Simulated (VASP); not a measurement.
# AlHO2 (Pnma) in VASP: further runs

One crystal, AlHO2, is run at these levels: PBE, r2SCAN; tasks: electric field gradients.

All numbers are computed with VASP 6.6.1; they aren't measurements. Logs are shortened: lines on timing, memory, paths and dates and some standing lists are left out, and cuts for length are marked.

## Step 1: The structure

Symmetry: Pnma, No. 62, orthorhombic system. Conventional cell: a = 9.425 Å, b = 2.845 Å, c = 4.401 Å, α = 90.00°, β = 90.00°, γ = 90.00°. Al (site symmetry m) has 6 O at 1.85 to 1.98 Å as nearest neighbours. H (site symmetry m) has 1 O at 0.99 Å as nearest neighbours. Around O (site symmetry m) lie 1 H at 1.70 Å and 3 Al at 1.85 to 1.86 Å. Around O (site symmetry m) lie 1 H at 0.99 Å.

## Step 2: Electric field gradients, PBE

Input file INCAR:

```
SYSTEM = AlHO2
PREC     = Accurate       ! precision mode
ENCUT    = 520            ! plane-wave cutoff, eV
EDIFF    = 1E-8           ! SCF threshold, eV
ISMEAR   = -1             ! smearing method
SIGMA    = 0.02           ! smearing width, eV
LREAL    = Auto         
LASPH    = .True.         ! aspherical terms in the spheres
NELM     = 80             ! most SCF steps
ALGO     = Fast           ! electronic algorithm
ISIF     = 2              ! what is computed and relaxed
LWAVE    = .False.        ! write WAVECAR
LCHARG   = .False.        ! write CHGCAR
GGA      = PE             ! functional
LEFG     = .True.       
NBANDS   = 46             ! bands
```

Input file KPOINTS:

```
regular mesh
0
Gamma
  3 8 5
  0 0 0
```

Input file POSCAR:

```
AlHO2
1.0
    9.4253000000      0.0000000000      0.0000000000
    0.0000000000      2.8452000000      0.0000000000
    0.0000000000      0.0000000000      4.4007000000
Al H O
4 4 8
Direct
    0.8554400000      0.7500000000      0.0447600000
    0.1445600000      0.2500000000      0.9552400000
    0.6445600000      0.2500000000      0.5447600000
    0.3554400000      0.7500000000      0.4552400000
    0.0876000000      0.7500000000      0.4095000000
    0.9124000000      0.2500000000      0.5905000000
    0.4124000000      0.2500000000      0.9095000000
    0.5876000000      0.7500000000      0.0905000000
    0.1988200000      0.7500000000      0.7122800000
    0.8011800000      0.2500000000      0.2877200000
    0.3011800000      0.2500000000      0.2122800000
    0.6988200000      0.7500000000      0.7877200000
    0.0535000000      0.7500000000      0.1969800000
    0.9465000000      0.2500000000      0.8030200000
    0.4465000000      0.2500000000      0.6969800000
    0.5535000000      0.7500000000      0.3030200000
```

Potentials or basis: VASP PAW PBE potentials, release 64 (Al, H, O).

Run with:

```
cat potpaw_PBE.64/Al/POTCAR potpaw_PBE.64/H/POTCAR potpaw_PBE.64/O/POTCAR > POTCAR
mpirun -np 1 vasp_std > vasp.out
```

OUTCAR:

```text
SYSTEM = AlHO2
   PREC = Accurate
   ENCUT = 520
   EDIFF = 1E-8
   ISMEAR = -1
   LREAL = Auto
   LASPH = .True.
   NELM = 80
   ISIF = 2
   GGA = PE

 ion  position               nearest neighbor table
   1  0.855  0.750  0.045-  10 1.85  10 1.85  12 1.86  14 1.97  14 1.97  13 1.98   2 3.10   2 3.10
                             3 3.29   3 3.29   3 3.29   3 3.29
   2  0.145  0.250  0.955-   9 1.85   9 1.85  11 1.86  13 1.97  13 1.97  14 1.98   1 3.10   1 3.10
                             4 3.29   4 3.29   4 3.29   4 3.29
   3  0.645  0.250  0.545-  12 1.85  12 1.85  10 1.86  16 1.97  16 1.97  15 1.98   4 3.10   4 3.10
                             1 3.29   1 3.29   1 3.29   1 3.29
   4  0.355  0.750  0.455-  11 1.85  11 1.85   9 1.86  15 1.97  15 1.97  16 1.98   3 3.10   3 3.10
                             2 3.29   2 3.29   2 3.29   2 3.29
   5  0.088  0.750  0.410-  13 0.99
   6  0.912  0.250  0.590-  14 0.99
   7  0.412  0.250  0.910-  15 0.99
   8  0.588  0.750  0.090-  16 0.99
   9  0.199  0.750  0.712-   2 1.85   2 1.85   4 1.86
  10  0.801  0.250  0.288-   1 1.85   1 1.85   3 1.86
  11  0.301  0.250  0.212-   4 1.85   4 1.85   2 1.86
  12  0.699  0.750  0.788-   3 1.85   3 1.85   1 1.86
  13  0.053  0.750  0.197-   5 0.99   2 1.97   2 1.97   1 1.98
  14  0.947  0.250  0.803-   6 0.99   1 1.97   1 1.97   2 1.98
  15  0.447  0.250  0.697-   7 0.99   4 1.97   4 1.97   3 1.98
  16  0.553  0.750  0.303-   8 0.99   3 1.97   3 1.97   4 1.98

  LATTYP: Found a simple orthorhombic cell.
 ALAT       =     2.8452000000
 B/A-ratio  =     1.5467102488
 C/A-ratio  =     3.3127020948

  Lattice vectors:

 A1 = (   0.0000000000,   2.8452000000,   0.0000000000)
 A2 = (   0.0000000000,   0.0000000000,   4.4007000000)
 A3 = (   9.4253000000,   0.0000000000,   0.0000000000)

Analysis of symmetry for initial positions (statically):
=====================================================================
 Subroutine PRICEL returns:
 Original cell was already a primitive cell.

 Routine SETGRP: Setting up the symmetry group for a
 simple orthorhombic supercell.

 Subroutine GETGRP returns: Found  8 space group operations
 (whereof  2 operations were pure point group operations)
 out of a pool of  8 trial point group operations.

The static configuration has the point symmetry S_2 .
 The point group associated with its full space group is D_2h.

Analysis of symmetry for dynamics (positions and initial velocities):
=====================================================================
 Subroutine PRICEL returns:
 Original cell was already a primitive cell.

 Routine SETGRP: Setting up the symmetry group for a
 simple orthorhombic supercell.

 Subroutine GETGRP returns: Found  8 space group operations
 (whereof  2 operations were pure point group operations)
 out of a pool of  8 trial point group operations.

The dynamic configuration has the point symmetry S_2 .
 The point group associated with its full space group is D_2h.

 Subroutine INISYM returns: Found  8 space group operations
 (whereof  2 operations are pure point group operations),
 and found     1 'primitive' translations

----------------------------------------------------------------------------------------

                                     Primitive cell

  volume of cell :     118.0130

  direct lattice vectors                    reciprocal lattice vectors
     9.425300000  0.000000000  0.000000000     0.106097419  0.000000000  0.000000000
     0.000000000  2.845200000  0.000000000     0.000000000  0.351469141  0.000000000
     0.000000000  0.000000000  4.400700000     0.000000000  0.000000000  0.227236576

  length of vectors
     9.425300000  2.845200000  4.400700000     0.106097419  0.351469141  0.227236576

  position of ions in fractional coordinates (direct lattice)
     0.855440000  0.750000000  0.044760000
     0.144560000  0.250000000  0.955240000
     0.644560000  0.250000000  0.544760000
     0.355440000  0.750000000  0.455240000
[... 111 lines left out ...]
   POTIM  = 0.5000    time-step for ionic-motion
   TEBEG  =    0.0;   TEEND  =   0.0 temperature during run
   PSTRESS=    0.0 pullay stress
   NELECT =      64.0000    total number of electrons
   NUPDOWN=      -1.0000    fix difference up-down
   EMIN   =  10.00;   EMAX   =-10.00  energy-range for DOS
   EFERMI =   0.00;   METHOD = LEGACY
   ISMEAR =    -1;   SIGMA  =   0.02  broadening in eV -4-tet -1-fermi 0-gaus
   EFERMI_NEDOS =   21; number of points for ismear=-14 and -15
   IALGO  =     68    algorithm
   IMIX   =      4    mixing-type and parameters
     AMIX     =   0.40;   BMIX     =  1.00
     AMIX_MAG =   1.60;   BMIX_MAG =  1.00
  volume/ion in A,a.u.               =       7.38        49.77
  Fermi-wavevector in a.u.,A,eV,Ry     =   1.335032  2.522844 24.249794  1.782310
  Thomas-Fermi vector in A             =   2.463767
   LORBIT       =      0    0 simple, 1 ext, 2 COOP (PROOUT), +10 PAW based schemes
   GGA     = PE    functional components
   LHFCALC =     F    Hartree Fock is set to
   AEXX    =    0.0000 exact exchange contribution
   IVDW    =     0    specifies the selected vdW correction
   LEPSILON=     F    determine dielectric tensor
   LRPA    =     F    only Hartree local field effects (RPA)
 non-spin polarized calculation
 RMM-DIIS sequential band-by-band and
  energy-cutoff  :      520.00
  volume of cell :      118.01
 maximum number of plane-waves:      3208
 NGX is ok and might be reduce to    70
   NGX = 35   NGY = 11   NGZ = 17

 number of electron      64.0000019 magnetization

 Free energy of the ion-electron system (eV)
  ---------------------------------------------------
  ext. energy  EPLUGINS =         0.00000000
  ---------------------------------------------------
  free energy    TOTEN  =      -104.79162460 eV

  energy without entropy =     -104.79162460  energy(sigma->0) =     -104.79162460

 E-fermi :   5.0963     XC(G=0): -11.1434

 val. band max:        4.6240008319   @ k =   0.0000   0.0000   0.0000
 cond. band min:      10.3685603253   @ k =   0.0000   0.0000   0.0000
 fundamental gap:      5.7445594935
 Fermi energy:         5.0962951155

 k-point     1 :       0.0000    0.0000    0.0000
  band No.  band energies     occupation
      1     -15.4216      2.00000
      2     -15.0560      2.00000
      3     -14.1764      2.00000
      4     -13.7236      2.00000
      5     -12.5879      2.00000
      6     -12.4182      2.00000
[... 1117 lines left out ...]
     43      17.4138      0.00000
     44      17.6633      0.00000

 [... further k-points ...]

 [bands above 44 left out]

------------------------ aborting loop because EDIFF is reached ----------------------------------------

  FORCE on cell =-STRESS in cart. coord.  units (eV):
  Direction    XX          YY          ZZ          XY          YZ          ZX
  --------------------------------------------------------------------------------------
  -------------------------------------------------------------------------------------
  Total        4.1404608      4.4110713      6.1869175      0.0000000     -0.0000000      0.0000000
  in kB       56.2120612     59.8859466     83.9953335      0.0000000     -0.0000000      0.0000000
  external PRESSURE =      66.6977804 kB  Pullay stress =       0.0000000 kB

 VOLUME and BASIS-vectors are now :
 -----------------------------------------------------------------------------
  energy-cutoff  :      520.00
  volume of cell :      118.01
      direct lattice vectors                 reciprocal lattice vectors
     9.425300000  0.000000000  0.000000000     0.106097419  0.000000000  0.000000000
     0.000000000  2.845200000  0.000000000     0.000000000  0.351469141  0.000000000
     0.000000000  0.000000000  4.400700000     0.000000000  0.000000000  0.227236576

 POSITION                                       TOTAL-FORCE (eV/Angst)
 -----------------------------------------------------------------------------------
      8.06278      2.13390      0.19698         0.016866     -0.000000      0.027711
      1.36252      0.71130      4.20372        -0.016866     -0.000000     -0.027711
      6.07517      0.71130      2.39733        -0.016866     -0.000000      0.027711
      3.35013      2.13390      2.00337         0.016866     -0.000000     -0.027711
      0.82566      2.13390      1.80209         0.220398     -0.000000      0.609995
      8.59964      0.71130      2.59861        -0.220398     -0.000000     -0.609995
[... 8 lines left out ...]
      4.20840      0.71130      3.06720         0.180191      0.000000     -0.393308
      5.21690      2.13390      1.33350        -0.180191     -0.000000      0.393308
 -----------------------------------------------------------------------------------
    total drift:                                0.000000     -0.000000      0.000000

  FREE ENERGIE OF THE ION-ELECTRON SYSTEM (eV)
  ---------------------------------------------------
  free  energy   TOTEN  =      -104.7916246043 eV

  energy  without entropy=     -104.7916246043  energy(sigma->0) =     -104.79162460

 Electric field gradients (V/A^2)
---------------------------------------------------------------------
 ion       V_xx      V_yy      V_zz      V_xy      V_xz      V_yz
---------------------------------------------------------------------
   1       8.377    -8.524     0.147    -0.000    -1.971    -0.000
   2       8.377    -8.524     0.147     0.000    -1.971    -0.000
   3       8.377    -8.524     0.147    -0.000     1.971     0.000
   4       8.377    -8.524     0.147     0.000     1.971     0.000
   5     -11.430   -15.659    27.089     0.000    12.585     0.000
   6     -11.430   -15.659    27.089     0.000    12.585     0.000
[... 8 lines left out ...]
  15     -27.808   -45.237    73.044     0.000   -31.787     0.000
  16     -27.808   -45.237    73.044    -0.000   -31.787     0.000
---------------------------------------------------------------------

 Electric field gradients after diagonalization (V/A^2)
 (convention: |V_zz| > |V_xx| > |V_yy|)
----------------------------------------------------------------------
 ion       V_xx      V_yy      V_zz     asymmetry (V_yy - V_xx)/ V_zz
----------------------------------------------------------------------
   1      -8.524    -0.301     8.825       0.932
   2      -8.524    -0.301     8.825       0.932
   3      -8.524    -0.301     8.825       0.932
   4      -8.524    -0.301     8.825       0.932
   5     -15.659   -15.177    30.836       0.016
   6     -15.659   -15.177    30.836       0.016
[... 8 lines left out ...]
  15     -45.237   -36.990    82.227       0.100
  16     -45.237   -36.990    82.227       0.100
----------------------------------------------------------------------

           NMR quadrupolar parameters

 Cq : quadrupolar parameter    Cq=e*Q*V_zz/h
 eta: asymmetry parameters     (V_yy - V_xx)/ V_zz
 Q  : nuclear electric quadrupole moment in mb (millibarn)
----------------------------------------------------------------------
 ion       Cq(MHz)       eta       Q (mb)
----------------------------------------------------------------------
   1       0.021       0.932       1.000
   2       0.021       0.932       1.000
   3       0.021       0.932       1.000
   4       0.021       0.932       1.000
   5       0.075       0.016       1.000
   6       0.075       0.016       1.000
[... 8 lines left out ...]
  15       0.199       0.100       1.000
  16       0.199       0.100       1.000
----------------------------------------------------------------------
```

Wall time 2 min (1 thread of Intel Xeon 6975P-C (Granite Rapids), shared host); peak memory 0.28 GiB.

What came out:

```yaml
Free_energy: -104.7916 eV
Pressure: 6.7 GPa
Largest_force: 0.649 eV/Å
Band_gap_on_the_k_mesh: 5.74 eV, direct
```

Forces on the atoms (eV/Å):
```
Al   0.017  0.000  0.028
Al  -0.017  0.000 -0.028
Al  -0.017  0.000  0.028
Al   0.017  0.000 -0.028
H    0.220  0.000  0.610
H   -0.220  0.000 -0.610
H   -0.220  0.000  0.610
H    0.220  0.000 -0.610
O   -0.056  0.000 -0.148
O    0.056  0.000  0.148
O    0.056  0.000 -0.148
O   -0.056  0.000  0.148
O   -0.180  0.000 -0.393
O    0.180  0.000  0.393
O    0.180  0.000 -0.393
O   -0.180  0.000  0.393
```

Levels at points of the mesh, in eV from the valence-band top:
```
           k point  band 30  band 31  band 32  band 33  band 34  band 35
(0.00, 0.00, 0.00)    -0.33    -0.28     0.00     5.74     8.27     8.42
(0.00, 0.50, 0.00)    -1.25    -0.55    -0.55     9.72     9.72     9.94
```

Electric field gradients, principal values (V/Å²):
```tsv
atom	Vxx	Vyy	Vzz
1 Al	-0.301	-8.524	8.825
2 Al	-0.301	-8.524	8.825
3 Al	-0.301	-8.524	8.825
4 Al	-0.301	-8.524	8.825
5 H	-15.177	-15.659	30.836
6 H	-15.177	-15.659	30.836
7 H	-15.177	-15.659	30.836
8 H	-15.177	-15.659	30.836
9 O	9.367	20.921	-30.288
10 O	9.367	20.921	-30.288
11 O	9.367	20.921	-30.288
12 O	9.367	20.921	-30.288
13 O	-36.990	-45.237	82.227
14 O	-36.990	-45.237	82.227
15 O	-36.990	-45.237	82.227
16 O	-36.990	-45.237	82.227
```

Caveat: an odd mesh through Γ misses points on the zone boundary, where band edges often lie.

(Part 1 of 2 ends here.)
